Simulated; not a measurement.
**Ag: equation of state with PBEsol**

Crystal: Ag.

```xyz
4
Lattice="2.8862 0.0000 0.0000 -1.4431 2.4995 0.0000 0.0000 0.0000 10.0000" Properties=species:S:1:pos:R:3 pbc="T T T"
Ag    0.0000    0.0000    5.0000
Ag    0.0000    0.0000    0.0000
Ag    1.4431    0.8332    7.5000
Ag    0.0000    1.6663    2.5000
```

This isn't the form of Ag at room conditions, which is fcc.

```yaml
Program: an electronic-structure code
Task: equation of state
Functional: PBEsol
Potentials_or_basis: all-electron LAPW, scalar-relativistic
Basis_error_allowed: 0.001 eV/atom
k_mesh: 11 × 11 × 3
Occupations: fermi-dirac, width 0.05 eV
Spin: no spin polarisation
```

```
Equilibrium volume                        : 16.73 Å³/atom (rough: see the caveat)
Bulk modulus at fixed shape and positions : 119 GPa (rough)
```

Energy against volume, from the lowest point:
```tsv
volume (Å³/atom)	energy (meV/atom)
16.953	0.00
17.314	5.94
17.675	16.36
18.035	30.72
18.396	48.42
18.757	68.96
19.117	91.94
```

All runs of the series together: 90 s on 2 threads of Intel(R) Xeon(R) Platinum 8259CL CPU @ 2.50GHz (Skylake/Cascade Lake), on a shared host.

Caveat: the minimum lies near or beyond the end of the volumes run; the cell was scaled at fixed shape and fractional positions, which overstates the stiffness of a crystal with free parameters, most of all of layers and chains.
